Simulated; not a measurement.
Input, command and steps of a relaxation.

```yaml
crystal:
  lattice:
    - [4.2930364476, 0.0, 0.0]
    - [0.0, 4.2930364476, 0.0]
    - [0.0, 0.0, 6.5014863234]
  atoms:
    - { symbol: Sr, position: [0.0, 0.0, 0.0] }
    - { symbol: Sr, position: [0.5, 0.5, 0.5] }
    - { symbol: C, position: [0.0, 0.0, 0.4059257573] }
    - { symbol: C, position: [0.5, 0.5, 0.0940742427] }
    - { symbol: C, position: [0.5, 0.5, 0.9059257573] }
    - { symbol: C, position: [0.0, 0.0, 0.5940742427] }
basis:
  ecutwfc: 420
kpoints:
  mp_grid: { grid: [8, 8, 4] }
hamiltonian:
  xc: pbesol
scf:
  occupations: { method: gaussian, width: 0.02 }
output:
  forces: true
  stress: true
  eigenvalues: true
  write_density: true
  write_potential: true
  elf: true
  volumetric_format: npy
relax:
  adjacent_minimum: "off"
  f_tol: 0.008
  max_steps: 40
  cell: { stress_tol: 0.015, fix: [a, b, gamma] }
```

```bash
dft run input.yaml --threads 1 --pin off --max-ram 2560MiB --backend cpu --events-out ev --progress --plain --runs-dir out
```

Level of theory: DFT PBEsol, scalar-relativistic, plane waves, PAW.

Of 8 frames 7 are shown, positions in Å and forces in eV/Å; the SCF threshold varies from step to step. Steps run on the plane waves of an earlier cell, with a Pulay correction in the pressure. The basis is chosen afresh for the last frame, the zero of the energies, and at times for earlier ones too; energy and pressure can step there, also at an unchanged geometry. Where two frames share a geometry here, they differ by under 2 meV/atom and 0.3 GPa.

```xyz
6
Lattice="4.2930 0.0000 0.0000 0.0000 4.2930 0.0000 0.0000 0.0000 6.5015" Properties=species:S:1:pos:R:3:forces:R:3 pbc="T T T" step=1 free_energy_over_end_meV_per_atom=26.91 pressure_GPa=1.81
Sr    0.0000    0.0000    0.0000    0.0000    0.0000    0.0000
Sr    2.1465    2.1465    3.2507    0.0000    0.0000    0.0000
C     0.0000    0.0000    2.6391    0.0000    0.0000   -2.9829
C     2.1465    2.1465    0.6116    0.0000    0.0000    2.9829
C     2.1465    2.1465    5.8899    0.0000    0.0000   -2.9829
C     0.0000    0.0000    3.8624    0.0000    0.0000    2.9829
6
Lattice="4.2930 0.0000 0.0000 0.0000 4.2930 0.0000 0.0000 0.0000 6.8184" Properties=species:S:1:pos:R:3:forces:R:3 pbc="T T T" step=2 free_energy_over_end_meV_per_atom=7.67 pressure_GPa=-3.90
Sr    0.0000    0.0000    0.0000    0.0000    0.0000    0.0000
Sr    2.1465    2.1465    3.4092    0.0000    0.0000    0.0000
C     0.0000    0.0000    2.7823    0.0000    0.0000   -0.7996
C     2.1465    2.1465    0.6269    0.0000    0.0000    0.7996
C     2.1465    2.1465    6.1915    0.0000    0.0000   -0.7996
C     0.0000    0.0000    4.0361    0.0000    0.0000    0.7996
6
Lattice="4.2930 0.0000 0.0000 0.0000 4.2930 0.0000 0.0000 0.0000 6.7114" Properties=species:S:1:pos:R:3:forces:R:3 pbc="T T T" step=3 free_energy_over_end_meV_per_atom=1.25 pressure_GPa=-3.42
Sr    0.0000    0.0000    0.0000    0.0000    0.0000    0.0000
Sr    2.1465    2.1465    3.3557    0.0000    0.0000    0.0000
C     0.0000    0.0000    2.7260    0.0000    0.0000   -0.2087
C     2.1465    2.1465    0.6298    0.0000    0.0000    0.2087
C     2.1465    2.1465    6.0817    0.0000    0.0000   -0.2087
C     0.0000    0.0000    3.9855    0.0000    0.0000    0.2087
6
Lattice="4.2930 0.0000 0.0000 0.0000 4.2930 0.0000 0.0000 0.0000 6.6759" Properties=species:S:1:pos:R:3:forces:R:3 pbc="T T T" step=4 free_energy_over_end_meV_per_atom=0.76 pressure_GPa=-3.21
Sr    0.0000    0.0000    0.0000    0.0000    0.0000    0.0000
Sr    2.1465    2.1465    3.3380    0.0000    0.0000    0.0000
C     0.0000    0.0000    2.7073    0.0000    0.0000   -0.0145
C     2.1465    2.1465    0.6307    0.0000    0.0000    0.0145
C     2.1465    2.1465    6.0453    0.0000    0.0000   -0.0145
C     0.0000    0.0000    3.9686    0.0000    0.0000    0.0145
6
Lattice="4.2930 0.0000 0.0000 0.0000 4.2930 0.0000 0.0000 0.0000 6.6800" Properties=species:S:1:pos:R:3:forces:R:3 pbc="T T T" step=5 free_energy_over_end_meV_per_atom=0.77 pressure_GPa=-3.27
Sr    0.0000    0.0000    0.0000    0.0000    0.0000    0.0000
Sr    2.1465    2.1465    3.3400    0.0000    0.0000    0.0000
C     0.0000    0.0000    2.7092    0.0000    0.0000   -0.0026
C     2.1465    2.1465    0.6308    0.0000    0.0000    0.0026
C     2.1465    2.1465    6.0493    0.0000    0.0000   -0.0026
C     0.0000    0.0000    3.9708    0.0000    0.0000    0.0026
6
Lattice="4.2930 0.0000 0.0000 0.0000 4.2930 0.0000 0.0000 0.0000 6.6800" Properties=species:S:1:pos:R:3:forces:R:3 pbc="T T T" step=6 free_energy_over_end_meV_per_atom=0.00 pressure_GPa=-3.22
Sr    0.0000    0.0000    0.0000    0.0000    0.0000    0.0000
Sr    2.1465    2.1465    3.3400    0.0000    0.0000    0.0000
C     0.0000    0.0000    2.7092    0.0000    0.0000    0.0022
C     2.1465    2.1465    0.6308    0.0000    0.0000   -0.0022
C     2.1465    2.1465    6.0493    0.0000    0.0000    0.0022
C     0.0000    0.0000    3.9708    0.0000    0.0000   -0.0022
6
Lattice="4.2930 0.0000 0.0000 0.0000 4.2930 0.0000 0.0000 0.0000 6.6830" Properties=species:S:1:pos:R:3:forces:R:3 pbc="T T T" step=8 free_energy_over_end_meV_per_atom=0.00 pressure_GPa=-3.25
Sr    0.0000    0.0000    0.0000    0.0000    0.0000    0.0000
Sr    2.1465    2.1465    3.3415    0.0000    0.0000    0.0000
C     0.0000    0.0000    2.7107    0.0000    0.0000   -0.0006
C     2.1465    2.1465    0.6308    0.0000    0.0000    0.0006
C     2.1465    2.1465    6.0522    0.0000    0.0000   -0.0006
C     0.0000    0.0000    3.9723    0.0000    0.0000    0.0006
```

It took 56 s on 1 thread of Arm Neoverse V2, with other jobs on the host, peak memory 0.41 GiB.